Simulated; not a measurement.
## CdTe: Cu on a Cd site

Level of theory: PBEsol, collinear spin where a state has unpaired electrons to hold, scalar-relativistic; plane waves to 420 eV (PAW set soft_2), k-mesh 2×2×2 shifted by half a step.

The relaxed host crystal (Kohn–Sham gap 0.65 eV over the whole zone):

```xyz
2
Lattice="0.0000 3.2455 3.2455 3.2455 0.0000 3.2455 3.2455 3.2455 0.0000" Properties=species:S:1:pos:R:3 pbc="T T T"
Cd    0.0000    0.0000    0.0000
Te    1.6228    1.6228    1.6228
```

Supercell of 32 atoms, rows of the matrix [[-1,3,-1],[3,-1,-1],[-1,-1,-1]] times the cell vectors; Cu on a Cd site at (0.000, 0.000, 0.000) in fractions of the cell above. Atoms are relaxed at the host's cell; charged cells sit in a uniform background.

**Question.** How does the lattice relax around the defect, and where do the electrons go?

**Answer.** Distances from the Cu atom (Å), by shell of the perfect crystal:

| shell | perfect crystal | charge 0 | charge -1 |
| --- | --- | --- | --- |
| 4 Te | 2.81 | 2.59 | 2.58 |

```json
{"charge": "0", "moment of the cell (μB)": "1.00", "moment on Cu (μB)": "0.17", "gap of the cell on the mesh (eV)": "0.00", "carriers": "in a band of the host or near its edge"}
{"charge": "-1", "moment of the cell (μB)": "0.00", "moment on Cu (μB)": "0.00", "gap of the cell on the mesh (eV)": "1.90", "carriers": "none in the bands"}
```

On this mesh the host's own supercell has a gap of 2.28 eV.

At charge 0 a carrier lies in a band of the host or at its edge (levels aligned by the semicore states), so it isn't shown to be bound to the defect (semilocal functionals spread carriers too far and can miss a bound one), and no level is taken from that state.

**Question.** Where are the charge-transition levels, and which charge is stable?

**Answer.** No transition between neighbouring charges can be given. Lowest charge for a Fermi level at mid gap: -1, at the conduction band bottom: -1 (among the charges 0, -1). With the Fermi level at the valence band top the state -1 costs 1.54 eV, and 1.22 eV with the Fermi level at mid gap, which lies 0.32 eV above the valence band top; atoms are taken from and to the elements' standard states.

No formation energy is given for the neutral state, since the neutral cell holds a carrier in a band.

Relaxed cell at charge -1:

```
CdTe Cu_Cd charge -1
1.0
     6.4911   -6.4911    6.4911
    -6.4911    6.4911    6.4911
    -6.4911   -6.4911   -6.4911
Cu Cd Te
1 15 16
Direct
  0.2500 0.2500 0.5000
  0.4924 0.2500 0.2508
  0.7500 0.2500 0.0000
  0.0008 0.4924 0.5000
  0.2500 0.4924 0.2508
  0.0008 0.2500 0.7424
  0.7500 0.7500 0.5000
  0.4992 0.4992 0.9916
  0.7416 0.4992 0.7492
  0.0076 0.7584 0.2576
  0.4924 0.0008 0.5000
  0.2500 0.7500 0.0000
  0.7584 0.0076 0.2576
  0.4992 0.7416 0.7492
  0.0076 0.0076 0.0084
  0.2500 0.0008 0.7424
  0.2500 0.0201 0.5000
  0.5020 0.0013 0.2513
  0.7493 0.9980 0.9993
  0.0201 0.2500 0.5000
  0.2500 0.2500 0.2701
  0.0013 0.0013 0.7520
  0.7507 0.4987 0.5000
  0.4987 0.2500 0.0007
  0.7507 0.2500 0.7487
  0.0013 0.5020 0.2513
  0.4987 0.7507 0.5000
  0.2500 0.4987 0.0007
  0.7493 0.7493 0.2480
  0.4799 0.4799 0.7299
  0.9980 0.7493 0.9993
  0.2500 0.7507 0.7487
```

Caveats: semilocal functionals make gaps too small, which shifts levels too; small supercell, so energies and levels can be off by tenths of an eV; the atoms kept the symmetry of the start, so a distorted state could lie lower; the program doubts the potential alignment, as is usual in cells this small.

Timing: 6 of the runs behind this took 2 s to 5 min of wall time each (median 18 s), on 8 threads of Arm Neoverse V1. Of these: PBEsol cell relaxation (2 atoms), 3.6 s; PBEsol phonon run, 13 s; PBEsol single point (32 atoms), 23 s; PBEsol relaxation (2 runs, 32 atoms), 82 s to 5 min each. Launch command: `dft run input.yaml --threads 8 --pin off --max-ram 16384MiB --backend cpu --events-out ev --progress --plain --runs-dir out`. Each time covers all that its run computed. The machines were shared, and the program was a development build.
